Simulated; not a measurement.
**BAsO4: how the free axis answers a strain**

BAsO4, I-4, a = 4.439 Å, c = 6.742 Å. The structure is a COD entry; whether it is the stable form wasn't checked. The program: LDA, PAW, 420 eV, Γ-centred 6×6×4 mesh on 12 atoms, Gaussian smearing 0.02 eV; no spin polarisation. Series: biaxial strain in the a-b plane, c and atoms relaxed; x is the strain in per cent. y is the change of c in per cent of 6.742 Å.

| x (%) | y (%) |
| --- | --- |
| -3.0 | ? |
| -2.0 | 1.70 |
| -1.0 | 0.84 |
| 0.0 | 0.00 |
| 1.0 | -0.82 |
| 2.0 | -1.67 |
| 3.0 | -2.48 |

**Question.** Fit y = c1 x + c2 x² to the other rows, say what c1 measures, and predict the missing y.

**Answer.** Least squares on the rows shown. y = −0.8398 x + 0.004299 x². With no stress along c, c1 = −2C13/C33 = -0.840. At x = -3.0 the fit asked for gives 2.56 %. The run gave 2.59 %, so the fit is 0.03 % too low, a small miss on the scale of the series.

Time and hardware: 14 of the runs behind this (inputs of 12 atoms) took 22 s to 7.7 min of wall time each (median 3.5 min), on one thread of Arm Neoverse N1 or Arm Neoverse V1. The hosts were shared, and the program was a development build.
